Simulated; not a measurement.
## NaTiSi₂O₆: which input changes reach the field gradients?

Cell: a refined structure from the COD.

```
Na Ti Si O
1.0
     4.85100   -4.43990    0.00000
     4.85100    4.43990    0.00000
    -1.53583    0.00000    5.07730
Na Ti Si O
2 2 4 12
Direct
  0.69841 0.30159 0.25000
  0.30159 0.69841 0.75000
  0.09800 0.90200 0.25000
  0.90200 0.09800 0.75000
  0.20295 0.38105 0.24072
  0.61895 0.79705 0.25928
  0.79705 0.61895 0.75928
  0.38105 0.20295 0.74072
  0.03769 0.19619 0.14556
  0.80381 0.96231 0.35444
  0.96231 0.80381 0.85444
  0.19619 0.03769 0.64556
  0.10798 0.61386 0.30388
  0.38614 0.89202 0.19612
  0.89202 0.38614 0.69612
  0.61386 0.10798 0.80388
  0.34404 0.35996 0.01526
  0.64004 0.65596 0.48474
  0.65596 0.64004 0.98474
  0.35996 0.34404 0.51526
```

Atoms are numbered from 1 in the order listed; like atoms form one site, named after its first atom.

Reference run. All values are calculated (DFT, PBE, plane waves and PAW, scalar-relativistic, collinear spin, 420 eV cutoff, Γ-centred 5×5×7 k-points, Fermi–Dirac smearing 0.05 eV), not measured. Start moments as typed (μB): 1 on each Ti, none on the rest.

It gives V_zz (10²¹ V/m²) O17 8.73 (η 0.13), Ti 3.36 (η 0.60), Si -3.01 (η 0.13), among others. Each of these runs changes the input as listed (caps on SCF iterations aside):

A. magnetization.spin_polarized: true → [1, 2]
B. hamiltonian.hubbard: not typed → {sites: [{species: Ti, l: d, u_eff: 1.0}], double_counting: amf}; basis.ecutwfc: not typed → 400 eV; scf.eigensolver.kind: not typed → davidson; basis.precision: not typed → f64

Problem. Which of these changes matter for the gradients?

Solution. 

```json
{"run": "A", "O17 V_zz (η)": "–", "Ti V_zz (η)": "–", "Si V_zz (η)": "–", "largest change of a gradient tensor, all atoms": "–", "note": "refused: expected string scalar"}
{"run": "B", "O17 V_zz (η)": "8.70 (0.14)", "Ti V_zz (η)": "7.57 (0.34)", "Si V_zz (η)": "-3.08 (0.11)", "largest change of a gradient tensor, all atoms": "4.22", "note": "converged; cutoff below the recommended one; a gap opens"}
```

Run B moves a gradient tensor by up to 4.22, on Ti (V_zz from 3.36 to 7.57). Run A holds a value of the wrong type.

Run B changes hamiltonian.hubbard, basis.ecutwfc, basis.precision together, so the table can't tell their shares apart.

On the reference run: The calculated pressure of 6 GPa (PBE) comes partly from the unrelaxed atoms: it is 2.8 GPa once they are relaxed in the same cell. The largest force is 0.6 eV/Å, so the atoms aren't at the calculated equilibrium and relaxing them would move these values. The run finds no gap above 0.1 eV (a metal, or nearly one), so the gradients can move by 10 % or more with the k-mesh. Semilocal functionals can leave a metal where correlation in the d or f shell opens a gap in the real compound, and that would change the values at and beside Ti. All moments are parallel here, as the start or the cell imposes; many such compounds order antiparallel, where fields and spin densities carried over to other atoms largely cancel. The magnetic order is the one that the run reached from its start moments, not necessarily the measured one (the real compound may not order at all).
